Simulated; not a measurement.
## MnBr2: the effect of pseudo set

Crystal: MnBr2.

```
Br Mn
1.0
     3.82000    0.00000    0.00000
    -1.91000    3.30822    0.00000
     0.00000    0.00000    6.19000
Br Mn
2 1
Direct
  0.66667 0.33333 0.75000
  0.33333 0.66667 0.25000
  0.00000 0.00000 0.00000
```

Alike in all runs:

- Program: an electronic-structure code
- Task: band structure
- Functional: PBEsol
- k mesh: 8 × 8 × 5
- Occupations: fermi-dirac, width 0.05 eV
- Spin: collinear spin, ferromagnetic start
- Starting moments: [0.0, 0.0, 4.0] μB

Task: One run gave: gap on the mesh 1.45 eV. Which pseudo set did it use?
A. PseudoDojo standard
B. built-in PAW earlier set
C. JTH PAW
D. PseudoDojo stringent

Result: A.

```tsv
pseudo set	cutoff	gap on the mesh (eV)
JTH PAW	1290 eV	1.36
PseudoDojo standard	1306 eV	1.45
PseudoDojo stringent	1769 eV	1.34
built-in PAW earlier set	720 eV	1.36
```

A k mesh can miss the band edges.

Not every run made on this cell is shown here.

Cost: 4 timed runs behind this (PBEsol band structure; inputs of 3 atoms) took 18 to 42 s of wall time each, on 2 threads of Intel Xeon 6975P-C (Granite Rapids). The hosts were shared, so the times are rough. The program was a development build.
